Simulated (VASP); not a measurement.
# MoSe₂: relaxed cell and band gap, by functional and dispersion

MoSe₂, P6_3/mmc (no. 194), 6 atoms in the cell.

| Functional | Dispersion | Volume (Å³/atom) | Change from the starting volume (fraction) | Gap, path and mesh (eV) | Dispersion term (eV/cell) |
|---|---|---|---|---|---|
| TPSS | TS+SCS | 18.91 | -0.061 | 0.47 | -3.299 |
| PBE | TS+SCS | 19.79 | -0.017 | 0.69 | -2.114 |
| PBE | D2 | 20.69 | 0.028 | 0.85 | -2.017 |

## Input of the first row

INCAR.step1:
```
SYSTEM = MoSe2
  ALGO = Normal
  EDIFF = 1E-5
  ENCUT = 600
  GGA = PE
  GGA_COMPAT = .False.
  ISIF = 2
  ISMEAR = 0
  KPAR = 4
  LASPH = .True.
  LCHARG = .False.
  LREAL = .False.
  LWAVE = .True.
  NELM = 150
  PREC = Accurate
  SIGMA = 0.02
```

INCAR.step2:
```
SYSTEM = MoSe2
  ALGO = Normal
  EDIFF = 1E-7
  EDIFFG = -0.002
  ENCUT = 600
  GGA_COMPAT = .False.
  IBRION = 2
  ISIF = 3
  ISMEAR = 0
  ISTART = 1
  IVDW = 2
  KPAR = 4
  LASPH = .True.
  LCHARG = .False.
  LMIXTAU = .True.
  LREAL = .False.
  LVDWSCS = .True.
  LWAVE = .False.
  METAGGA = TPSS
  NELM = 150
  NSW = 60
  PREC = Accurate
  SIGMA = 0.02
```

INCAR.step3, as INCAR.step2 but for:
```
- ISTART = 1
- NSW = 60
+ NSW = 40
```

INCAR.step4, as INCAR.step3 but for:
```
- EDIFFG = -0.002
- IBRION = 2
- ISIF = 3
- NSW = 40
+ ISIF = 2
+ NBANDS = 35
```

KPOINTS:
```
k-points
0
Gamma
  6 6 2
```

KPOINTS_OPT:
```
path GMKGALHA,LM,KH
8
line-mode
reciprocal
 0.0000000000  0.0000000000  0.0000000000  G
 0.5000000000  0.0000000000  0.0000000000  M

 0.5000000000  0.0000000000  0.0000000000  M
 0.3333333333  0.3333333333  0.0000000000  K

 0.3333333333  0.3333333333  0.0000000000  K
 0.0000000000  0.0000000000  0.0000000000  G

 0.0000000000  0.0000000000  0.0000000000  G
 0.0000000000  0.0000000000  0.5000000000  A

 0.0000000000  0.0000000000  0.5000000000  A
 0.5000000000  0.0000000000  0.5000000000  L

 0.5000000000  0.0000000000  0.5000000000  L
 0.3333333333  0.3333333333  0.5000000000  H

 0.3333333333  0.3333333333  0.5000000000  H
 0.0000000000  0.0000000000  0.5000000000  A

 0.5000000000  0.0000000000  0.5000000000  L
 0.5000000000  0.0000000000  0.0000000000  M

 0.3333333333  0.3333333333  0.0000000000  K
 0.3333333333  0.3333333333  0.5000000000  H
```

POSCAR.step1:
```
MoSe2
1.0
    3.2880000000      0.0000000000      0.0000000000
   -1.6440000000      2.8474915276      0.0000000000
    0.0000000000      0.0000000000     12.9000000000
Mo Se
2 4
Direct
    0.6666666667      0.3333333333      0.7500000000
    0.3333333333      0.6666666667      0.2500000000
    0.6666666667      0.3333333333      0.3750000000
    0.3333333333      0.6666666667      0.8750000000
    0.6666666667      0.3333333333      0.1250000000
    0.3333333333      0.6666666667      0.6250000000
```

Commands (each step's output is kept before the next begins):
```
cat potpaw_PBE.64/Mo_sv/POTCAR potpaw_PBE.64/Se/POTCAR > POTCAR
cp INCAR.step1 INCAR
cp POSCAR.step1 POSCAR
mpirun -np 4 vasp_std > vasp.out
cp INCAR.step2 INCAR
mpirun -np 4 vasp_std > vasp.out
cp CONTCAR POSCAR
rm WAVECAR CHG
cp INCAR.step3 INCAR
mpirun -np 4 vasp_std > vasp.out
cp CONTCAR POSCAR
rm WAVECAR CHG
cp INCAR.step4 INCAR
mpirun -np 4 vasp_std > vasp.out
```

VASP 6.6.1 took 2612 s on 4 cores (Intel Xeon Platinum 8488C (Sapphire Rapids)), a shared host.
